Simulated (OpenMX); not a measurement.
# BaSi2 under changes of volume

One of the cells (25.764 Å³/atom); the others are scaled copies at fixed shape and fractional positions:

```
CELL_PARAMETERS angstrom
4.06203 0.00000 0.00000
-2.03101 3.51782 0.00000
0.00000 0.00000 5.40911
ATOMIC_POSITIONS crystal
Ba 0.00000 0.00000 0.00000
Si 0.33333 0.66667 0.43576
Si 0.66667 0.33333 0.56424
```

The cell is a database's computed one.

```yaml
Program: OpenMX 3.8.5
Functional: LDA
Potentials_or_basis: OpenMX 2013 LDA set, Ba10.0-s3p2d2, Si7.0-s2p2d1, fixed grid of 36 × 36 × 56 points
k_mesh: 9 × 9 × 5
Occupations: fermi-dirac, width 0.05 eV
Spin: no spin polarisation
```

| volume (Å³/atom) | energy over the lowest point (meV/atom) | largest force (eV/Å) |
| --- | --- | --- |
| 24.219 | 0.17 | 0.049 |
| 24.734 | 0.00 | 0.034 |
| 25.249 | 3.79 | 0.019 |
| 25.764 | 11.08 | 0.003 |
| 26.280 | 21.52 | 0.011 |
| 26.795 | ? | ? |
| 27.310 | 50.17 | 0.026 |

**Question.** What does the run at 26.795 Å³/atom give?

**Answer.** Energy over the lowest point 34.72 meV/atom; largest force 0.019 eV/Å.

Worked out: A Birch-Murnaghan fit of order 3 (a polynomial in V^(-2/3)) to the other rows has its minimum at 24.50 Å³/atom with B0 = V·E''(V) = 62 GPa and B' = 4.9 at fixed shape and positions, which overstates the stiffness. It gives 34.64 meV/atom at 26.795 Å³/atom, against the run's 34.72.

Energies are extrapolated to zero smearing.

Caveats: the basis of atomic orbitals isn't converged, which shifts pressures, moduli and gaps.

Timing: 7 timed runs behind this (LDA single point; inputs of 3 atoms) took 2.3 to 2.8 min of wall time each (median 2.6 min), on one thread of Intel Xeon Platinum 8488C (Sapphire Rapids). Launch command: `openmx BaSi2.dat -nt 1 > BaSi2.std`. The hosts were shared, so the times are rough.
